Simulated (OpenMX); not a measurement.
Mg2Ge:

```
Ge Mg
1.0
     0.00000    3.18900    3.18900
     3.18900    0.00000    3.18900
     3.18900    3.18900    0.00000
Ge Mg
1 2
Direct
  0.00000 0.00000 0.00000
  0.75000 0.75000 0.75000
  0.25000 0.25000 0.25000
```

Base run:

| Property | Result |
| --- | --- |
| Program | OpenMX 3.8.5 |
| Functional | PBE |
| Potentials or basis | OpenMX 2013 PBE set, Ge7.0-s3p2d2, Mg7.0-s3p2d1, grid cutoff 500 Ry |
| k mesh | 5 × 5 × 5 |
| Occupations | fermi-dirac, width 0.05 eV |
| Spin | no spin polarisation |

Its results: band gap on the k mesh 0.41 eV, indirect (least direct gap 1.20 eV); pressure 2.0 GPa.

**Question.** The run is repeated on the same cell with these changes: dispersion from none to D4. What comes out?

**Answer.** Band gap on the k mesh 0.41 eV, indirect (least direct gap 1.20 eV); pressure 0.4 GPa.

Dispersion adds attraction, which lowers the pressure at fixed volume and, as a term added to the energy, leaves the levels alone.

Caveats: an odd mesh through Γ misses points on the zone boundary, where band edges often lie; the basis of atomic orbitals isn't converged, which shifts pressures, moduli and gaps.

Wall times with 3 atoms in the input: PBE single point, 62 s; PBE+D4 single point, 63 s. They ran on one thread of Arm Neoverse V2. This isn't a like-for-like benchmark. The hosts were shared with other jobs, which can slow a run.
